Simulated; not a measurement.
Input and command of a calculation (plane waves; scalar-relativistic PAW potentials unless the input names others):

```yaml
crystal:
  lattice:
    - [4.3700966434, 0.0, 0.0]
    - [0.0, 4.3700966434, 0.0]
    - [0.0, 0.0, 3.5739537528]
  atoms:
    - { symbol: Ca, position: [0.0, 0.5, 0.326145869] }
    - { symbol: Ca, position: [0.5, 0.0, 0.673854131] }
    - { symbol: O, position: [0.5, 0.5, 0.0] }
    - { symbol: O, position: [0.0, 0.0, 0.0] }
basis:
  ecutwfc: 420
kpoints:
  mp_grid: { grid: [6, 6, 8] }
hamiltonian:
  xc: pbesol
  hubbard: { sites: [{ species: Ca, l: p, u_eff: 20.0 }] }
scf:
  occupations: { method: gaussian, width: 0.02 }
  max_iter: 60
output:
  forces: true
  eigenvalues: true
  stress: true
```

```bash
dft run input.yaml --threads 1 --pin off --max-ram 1331MiB --backend cpu --events-out ev --progress --plain --runs-dir out
```

Abridged log:
```
Ca: projections on atomic orbitals take those of the free atom [Ne] 3s2 3p6 4s2, of charge +0.00 (hamiltonian.pseudopotentials.projection_atoms); the dataset's partial waves leave at most 2.9e-7 of an orbital's norm unspanned inside its sphere
Ca: the file doesn't list 4p, so it is added from the neutral free atom; the dataset's partial waves leave at most 9.7e-4 of an orbital's norm unspanned inside its sphere
O: projections on atomic orbitals take those of the free atom [He] 2s2 2p4, of charge +0.00 (hamiltonian.pseudopotentials.projection_atoms); the dataset's partial waves leave at most 1.9e-8 of an orbital's norm unspanned inside its sphere
Pseudopotentials: kind: paw
Pseudopotential: Ca, paw, valence charge 10, recommended cutoff 420 eV (normal)
Pseudopotential: O, paw, valence charge 6, recommended cutoff 420 eV (normal)
Functional definition: PBEsol
Crystal: 4 atoms, lattice volume = 68.254 Å³
Basis set: ecut = 420 eV, 1315 PW (Γ), exchange–correlation on 60×60×48 points (8 copies of the dense FFT grid, shifted against one another)
Bands: 20, of which v1, the nominal top of the filled ones, is band 16 counted from 1 (15 counted from 0)
Symmetry: 16 space group operations
Space group: P4/nmm (ITA 129), of the structure as read, at distance tolerance 4.1e-5 Å
k-points: 50 of 288
Initial density: superposition of atomic densities (chi_scale 0.1, normalization cell, long waves of neutral atoms under a Hubbard term (reshape's long-wave potential 0.00 eV rms, cloud 2.42 Å wide))
Initial wavefunctions: pseudopotential atomic-orbital guess
Functional: x = pbesol(κ = 0.804, μ = 0.12345679), c = pbesol(β = 0.046)
SCF iter   1: F=—  HF=-4703.169690 eV  |F-HF|=—  |Δ(HF+E_count)|=         —  Δρ=6.74e-2  dr2=3.43e0  ethr=3.10e-3  ⟨swp⟩=7.3  Hψ=5883  notcnv=0
SCF iter   2: F=—  HF=-4702.865286 eV  |F-HF|=—  |Δ(HF+E_count)|=   3.04e-1  Δρ=3.36e-2  dr2=1.05e0  ethr=3.10e-3  ⟨swp⟩=3.1  Hψ=2477  notcnv=0
SCF iter   3: F=—  HF=-4702.857543 eV  |F-HF|=—  |Δ(HF+E_count)|=   7.74e-3  Δρ=2.33e-2  dr2=3.01e-1  ethr=3.10e-3  ⟨swp⟩=2.1  Hψ=1603  notcnv=0
SCF iter   4: F=—  HF=-4702.905098 eV  |F-HF|=—  |Δ(HF+E_count)|=   4.76e-2  Δρ=4.84e-3  dr2=1.43e-2  ethr=9.42e-4  ⟨swp⟩=3.3  Hψ=2056  notcnv=0
SCF iter   5: F=—  HF=-4702.916787 eV  |F-HF|=—  |Δ(HF+E_count)|=   1.17e-2  Δρ=1.10e-3  dr2=1.10e-3  ethr=4.47e-5  ⟨swp⟩=2.3  Hψ=1679  notcnv=0
SCF iter   6: F=—  HF=-4702.917573 eV  |F-HF|=—  |Δ(HF+E_count)|=   7.86e-4  Δρ=1.94e-4  dr2=2.01e-5  ethr=3.42e-6  ⟨swp⟩=2.7  Hψ=1967  notcnv=0
SCF iter   7: F=—  HF=-4702.917582 eV  |F-HF|=—  |Δ(HF+E_count)|=   8.86e-6  Δρ=4.28e-5  dr2=1.45e-6  ethr=6.27e-8  ⟨swp⟩=2.0  Hψ=1662  notcnv=0
SCF iter   8: F=-4702.917582 eV  HF=-4702.917582 eV  |F-HF|=3.62e-8  |Δ(HF+E_count)|=   2.01e-7  Δρ=1.05e-5  dr2=7.02e-8  ethr=3.13e-10  ⟨swp⟩=4.0  Hψ=5189  notcnv=0
SCF 1 converged in 8 iterations: F = -4702.917582 eV  dr2 = 7.02e-8
SCF converged after 8 iterations
Free energy (F): -4702.917582 eV
Harris-Foulkes:  -4702.917582 eV  (|F-HF|=3.62e-8)
Internal energy: -4702.917582 eV  (E = F + TS)
E sigma→0 (E₀):  -4702.917582 eV
Fermi energy:    7.996056 eV
--- Forces (eV/Å), atoms counted from 1 ---
  atom   1  Ca     0.00000000     0.00000000    -2.88542657
  atom   2  Ca     0.00000000     0.00000000     2.88542657
  atom   3  O      0.00000000     0.00000000     0.00000000
  atom   4  O      0.00000000     0.00000000     0.00000000
--- Stress (GPa, compression-positive) ---
       -4.516081       0.000000       0.000000
        0.000000      -4.516081       0.000000
        0.000000       0.000000      -9.489691
  P = ⅓ Tr σ = -6.1740 GPa (-61.740 kbar)
Occupation matrices written to <dir>
```

Q: What is wrong with this input?

A: The fault is an enormous or negative U (hamiltonian.hubbard: not typed → {"sites": [{"species": "Ca", "l": "p", "u_eff": 20.0}]}, the first being the value of the sound run). Setting it back cures it. The run converged all the same, with an energy at zero smearing 2.7 eV/atom above the reference's (the Hamiltonian itself differs), pressure -6.17 GPa, largest force 2.885 eV/Å, gap on the mesh 1.24 eV, so convergence alone doesn't show that an input is right. A reference run from the same start on usual settings converged with pressure -15.43 GPa, largest force 1.816 eV/Å, gap on the mesh 2.05 eV.